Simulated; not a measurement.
I:

```
I
1.0
     2.53835   -3.70662    0.00000
     2.53835    3.70662    0.00000
    -1.62087    0.00000    2.38110
I
1
Direct
  0.50000 0.50000 0.50000
```

* Program: an electronic-structure code
* Task: relaxation of cell and atoms
* Functional: RPBE
* Potentials or basis: all-electron LAPW, scalar-relativistic
* Basis error allowed: 0.001 eV/atom
* k mesh: 7 × 7 × 11
* Occupations: fermi-dirac, width 0.05 eV
* Spin: no spin polarisation

At the start: volume 44.81 Å³/atom.

Q: Where does the relaxation end?

A: Over 11 steps the energy falls by 114.1 meV/atom and the volume is 79.29 Å³/atom (+77.0 %); space group Immm (No. 71, to 0.05 Å).

The path:
```csv
step,energy change (eV),largest force (eV/Å),volume (Å³)
1,0.0000,0.0000,44.81
2,-0.0465,0.0000,49.75
3,-0.0729,0.0000,54.23
4,-0.0912,0.0000,58.55
5,-0.1027,0.0000,63.08
6,-0.1093,0.0000,67.80
7,-0.1127,0.0000,72.61
8,-0.1139,0.0000,76.82
9,-0.1140,0.0000,78.70
10,-0.1140,0.0000,79.29
11,-0.1141,0.0000,79.29
```

Final structure:
```
CELL_PARAMETERS angstrom
3.04647 -5.02200 0.30473
3.04647 5.02200 0.30473
-1.65949 0.00000 2.42543
ATOMIC_POSITIONS crystal
I 0.50000 0.50000 0.50000
```

Caveat: the volume moved by over 15 %; an odd number of electrons without spin polarisation forces a metal; a magnetic or distorted state may lie lower.

Timing: the RPBE cell relaxation behind this needed 2.8 min of wall time on one thread of Arm Neoverse V2, with a peak memory of 0.51 GiB. The command was `dft run input.yaml --threads 1 --pin off --max-ram 3072MiB --backend cpu --events-out ev --progress --plain --runs-dir out`. The host was shared, and the program was a development build.
